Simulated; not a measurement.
Input for the program (plane-wave DFT, PAW):

```yaml
crystal:
  lattice:
    - [5.6747976905, 0.0, 0.0]
    - [0.0, 5.6747976905, 0.0]
    - [0.0, 0.0, 5.6747976905]
  atoms:
    - { symbol: Fe, position: [0.5, 0.5, 0.5], spin: 2.56 }
    - { symbol: Fe, position: [0.5, 0.0, 0.5], spin: 2.51 }
    - { symbol: Fe, position: [0.5, 0.5, 0.0], spin: 2.51 }
    - { symbol: Fe, position: [0.0, 0.5, 0.5], spin: 2.51 }
    - { symbol: Fe, position: [0.5, 0.0, 0.0], spin: 2.46 }
    - { symbol: Fe, position: [0.0, 0.0, 0.5], spin: 2.46 }
    - { symbol: Fe, position: [0.0, 0.5, 0.0], spin: 2.46 }
    - { symbol: Fe, position: [0.2496017644, 0.2496017644, 0.2496017644], spin: 2.59 }
    - { symbol: Fe, position: [0.2496017644, 0.7503982356, 0.2496017644], spin: 2.59 }
    - { symbol: Fe, position: [0.2496017644, 0.2496017644, 0.7503982356], spin: 2.59 }
    - { symbol: Fe, position: [0.7503982356, 0.2496017644, 0.2496017644], spin: 2.59 }
    - { symbol: Fe, position: [0.7503982356, 0.7503982356, 0.2496017644], spin: 2.59 }
    - { symbol: Fe, position: [0.2496017644, 0.7503982356, 0.7503982356], spin: 2.59 }
    - { symbol: Fe, position: [0.7503982356, 0.2496017644, 0.7503982356], spin: 2.59 }
    - { symbol: Fe, position: [0.7503982356, 0.7503982356, 0.7503982356], spin: 2.59 }
    - { symbol: Co, position: [0.0, 0.0, 0.0], spin: 1.96 }
basis:
  ecutwfc: 420
kpoints:
  mp_grid: { grid: [6, 6, 6] }
  band_path:
    path:
      - [[0.0, 0.0, 0.0], [0.0, 0.5, 0.0], [0.5, 0.5, 0.0], [0.0, 0.0, 0.0], [0.5, 0.5, 0.5], [0.0, 0.5, 0.0]]
      - [[0.5, 0.5, 0.5], [0.5, 0.5, 0.0]]
    npoints: 10
hamiltonian:
  xc: pbe
scf:
  occupations: { method: gaussian, width: 0.1 }
  n_extra_bands: 40
output:
  forces: true
  stress: true
  eigenvalues: true
  populations: true
  dos: { projected: true, de: 0.02, nscf_kmesh: { grid: [9, 9, 9] } }
  bader: false
magnetization:
  spin_polarized: true
checkpoint:
  read: start.run
  write: ck
  compress: false
  write_wavefunctions: false
  write_every: 100000
```

Run as
```bash
dft run input.yaml --threads 4 --pin off --max-ram 10240MiB --backend cpu --events-out ev --progress --plain --runs-dir out
```

Theory: DFT PBE, scalar-relativistic, plane waves, PAW.

Part of what the program printed, abridged (final results; tables in files aren't shown):

```
SCF 1 converged in 2 iterations: F = -72333.597637 eV  dr2 = 9.90e-10
SCF converged after 2 iterations
Magnetization: 35.6798 μB (146.3399 up, 110.6601 down)
Absolute magnetization: 37.7103 μB (∫|ρ↑−ρ↓|, with the PAW one-centre terms)
Spin contamination: 0.6320 ħ² per cell (⟨S²⟩ above its minimum at these occupations)
Per-site moments (μB) at R_I (Å): [(2.32368238, 1.01523417), (2.28139848, 1.01415889), (2.28139848, 1.01415889), (2.28139848, 1.01415889), (2.24054151, 1.01308246), (2.24054151, 1.01308246), (2.24054151, 1.01308246), (2.35393752, 1.01200489), (2.35393752, 1.01200489), (2.35393752, 1.01200489), (2.35393752, 1.01200489), (2.35393752, 1.01200489), (2.35393752, 1.01200489), (2.35393752, 1.01200489), (2.35393752, 1.01200489), (1.77884294, 1.01200489)]
Free energy (F): -72333.597637 eV
Harris-Foulkes:  -72333.597637 eV  (|F-HF|=9.46e-10)
Internal energy: -72333.512986 eV  (E = F + TS)
E sigma→0 (E₀):  -72333.555311 eV
Entropy (-TS):   -0.084651 eV (-5.291 meV/atom)
Fermi energy:    18.397620 eV
--- Per-component energies (eV) ---
  E_band       = -3459.039363
  E_kinetic    = 5706.731939
  E_local      = -33983.533381  (includes V_loc(G=0)·N_el)
  E_nonlocal   = 3734.976111
  E_hartree    = 14268.487537
  E_xc         = -1926.327447
  E_vxc        = -2480.872112  (∫ρ·V_xc dr)
  E_paw        = -22011.523644  (= ΣΔE_a)
  E_vpaw       = -4973.334112  (= ΣTr[D̂ρ^β])
  E_aug_tail   = 0.015565  (compensation charges beyond the density's cutoff)
  E_ewald      = -38122.339665
  E_smearing   = -0.084651  (= −TS)
--- Forces (eV/Å), atoms counted from 1 ---
  atom   1  Fe     0.00000000     0.00000000     0.00000000
  atom   2  Fe     0.00000000     0.00000000     0.00000000
  atom   3  Fe     0.00000000     0.00000000     0.00000000
  atom   4  Fe     0.00000000     0.00000000     0.00000000
  atom   5  Fe     0.00000000     0.00000000     0.00000000
  atom   6  Fe     0.00000000     0.00000000     0.00000000
  atom   7  Fe     0.00000000     0.00000000     0.00000000
  atom   8  Fe     0.00022682     0.00022682     0.00022682
  atom   9  Fe     0.00022682    -0.00022682     0.00022682
  atom  10  Fe     0.00022682     0.00022682    -0.00022682
  atom  11  Fe    -0.00022682     0.00022682     0.00022682
  atom  12  Fe    -0.00022682    -0.00022682     0.00022682
  atom  13  Fe     0.00022682    -0.00022682    -0.00022682
  atom  14  Fe    -0.00022682     0.00022682    -0.00022682
  atom  15  Fe    -0.00022682    -0.00022682    -0.00022682
  atom  16  Co     0.00000000     0.00000000     0.00000000
--- Stress (GPa, compression-positive) ---
        0.001650       0.000000       0.000000
        0.000000       0.001650       0.000000
        0.000000       0.000000       0.001650
  P = ⅓ Tr σ = 0.0016 GPa (0.016 kbar)
--- Band table (eV; the first three rows and the last of 40) ---
  k-point 0 ↑: bands = ["-77.8284", "-69.7369", "-69.7034", "-69.7034", "-69.7034", "-69.6981", "-69.6981", "-69.6981", "-69.6932", "-69.6065", "-69.6065", "-69.5946", "-69.5880", "-69.5720", "-69.5720", "-69.5582", "-41.0790", "-41.0790", "-41.0790", "-35.9211", "-35.9211", "-35.9211", "-35.9121", "-35.9121", "-35.9121", "-35.8157", "-35.8130", "-35.8130", "-35.8130", "-35.7816", "-35.7816", "-35.7816", "-35.7676", "-35.7676", "-35.7419", "-35.7210", "-35.7210", "-35.7210", "-35.6990", "-35.6990", "-35.6990", "-35.6937", "-35.6937", "-35.6695", "-35.6695", "-35.6695", "-35.6475", "-35.6475", "-35.6475", "-35.6059", "-35.6059", "-35.6059", "-35.6045", "-35.6045", "-35.6045", "-35.5483", "-35 ...
  k-point 1 ↑: bands = ["-77.8284", "-69.7350", "-69.7060", "-69.7031", "-69.7031", "-69.6985", "-69.6985", "-69.6978", "-69.6935", "-69.6065", "-69.6054", "-69.5951", "-69.5876", "-69.5720", "-69.5713", "-69.5591", "-41.0790", "-41.0790", "-41.0790", "-35.9132", "-35.9132", "-35.9132", "-35.9070", "-35.9060", "-35.9060", "-35.8240", "-35.8104", "-35.8104", "-35.8082", "-35.7927", "-35.7927", "-35.7829", "-35.7785", "-35.7781", "-35.7475", "-35.7475", "-35.7435", "-35.7220", "-35.7220", "-35.7199", "-35.6987", "-35.6965", "-35.6940", "-35.6600", "-35.6397", "-35.6397", "-35.6374", "-35.6289", "-35.6289", "-35.6042", "-35.6037", "-35.6037", "-35.5977", "-35.5977", "-35.5944", "-35.5513", "-35 ...
  k-point 2 ↑: bands = ["-77.8284", "-69.7297", "-69.7127", "-69.7021", "-69.7021", "-69.6995", "-69.6995", "-69.6969", "-69.6944", "-69.6064", "-69.6030", "-69.5963", "-69.5870", "-69.5721", "-69.5692", "-69.5617", "-41.0790", "-41.0790", "-41.0789", "-35.8941", "-35.8941", "-35.8939", "-35.8908", "-35.8866", "-35.8866", "-35.8366", "-35.8234", "-35.8234", "-35.8176", "-35.8086", "-35.8054", "-35.8054", "-35.7932", "-35.7831", "-35.7831", "-35.7691", "-35.7489", "-35.7485", "-35.7485", "-35.7167", "-35.7034", "-35.6977", "-35.6950", "-35.6461", "-35.6112", "-35.6104", "-35.6104", "-35.6074", "-35.6074", "-35.6025", "-35.5876", "-35.5876", "-35.5795", "-35.5795", "-35.5710", "-35.5588", "-35 ...
  k-point 19 ↓: bands = ["-75.6223", "-66.9431", "-66.9431", "-66.9431", "-66.9347", "-66.9347", "-66.9347", "-66.9222", "-66.9150", "-66.8909", "-66.8909", "-66.8909", "-66.8817", "-66.8817", "-66.8817", "-66.8297", "-38.9296", "-38.9296", "-38.9296", "-33.1734", "-33.1734", "-33.1734", "-33.1700", "-33.1700", "-33.1646", "-33.1646", "-33.1646", "-33.1571", "-33.1571", "-33.1548", "-33.1548", "-33.1548", "-33.1421", "-33.1421", "-33.1421", "-33.1263", "-33.1141", "-33.1090", "-33.1090", "-33.1090", "-33.0170", "-33.0170", "-33.0170", "-32.9258", "-32.9258", "-32.9258", "-32.9182", "-32.9103", "-32.9103", "-32.9103", "-32.9076", "-32.8977", "-32.8977", "-32.8977", "-32.8932", "-32.8932", "-3 ...
--- Löwdin populations: 16 sites ---
  site symbol q [e]    m [muB]
     0     Fe     15.7757     2.3471
     1     Fe     15.7853     2.3096
     2     Fe     15.7853     2.3096
     3     Fe     15.7853     2.3096
     4     Fe     15.7967     2.2644
     5     Fe     15.7967     2.2644
     6     Fe     15.7967     2.2644
     7     Fe     15.7727     2.3810
     8     Fe     15.7727     2.3810
     9     Fe     15.7727     2.3810
    10     Fe     15.7727     2.3810
    11     Fe     15.7727     2.3810
    12     Fe     15.7727     2.3810
    13     Fe     15.7727     2.3810
    14     Fe     15.7727     2.3810
    15     Co     16.7096     1.7372
  spilling = 0.013956 (of n_electrons = 257.000000)
```

The calculation finished and met its thresholds.

It took 2.7 min on 4 threads of Intel(R) Xeon(R) Processor @ 2.50GHz (Skylake/Cascade Lake) (shared host), peak memory 2.2 GiB.

The run starts from the saved density of an earlier one, so iterations and time are fewer than from atoms.

Only parallel moments were tried here.